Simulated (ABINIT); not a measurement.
The system is ZnAg.

```
Ag Zn
1.0
     3.15600    0.00000    0.00000
     0.00000    3.15600    0.00000
     0.00000    0.00000    3.15600
Ag Zn
1 1
Direct
  0.00000 0.00000 0.00000
  0.50000 0.50000 0.50000
```

- Program: ABINIT 10.8.3 (patched build)
- Task: single point
- Functional: PBE
- Potentials or basis: JTH PAW PBE v2.0
- Cutoff: 599 eV
- k mesh: 8 × 8 × 8
- Occupations: fermi-dirac, width 0.05 eV
- Spin: no spin polarisation

On this cell: pressure 2.6 GPa; largest force zero by symmetry; band gap on the k mesh none (metal or under the smearing width).

The same run follows on a disturbed copy (atoms moved at random, drawn with an rms of 0.05 Å):

```
Ag Zn
1.0
     3.15600    0.00000    0.00000
     0.00000    3.15600    0.00000
     0.00000    0.00000    3.15600
Ag Zn
1 1
Cartesian
  -0.0288 0.0049 0.0486
  1.6104 1.5976 1.5658
```

Problem. What does the disturbed cell give?

Solution. The energy (extrapolated to zero smearing) moves by +7.0 meV/atom; pressure 2.9 GPa; largest force 0.324 eV/Å; band gap on the k mesh none (metal or under the smearing width).

Forces in eV/Å, atoms in the order of the input:
```
Ag   0.227  0.054 -0.225
Zn  -0.227 -0.054  0.225
```

Stress tensor (GPa, compression positive):
```
 2.82  0.07 -0.29
 0.07  2.95 -0.07
-0.29 -0.07  2.81
```

Of two timed runs behind this (PBE single point; inputs of 2 atoms), the shorter needed 48 s of wall time and the longer 4.7 min, on one thread of Arm Neoverse V1. Launch command: `abinit run.abi > log 2>&1`. The hosts were shared, so the times are rough.
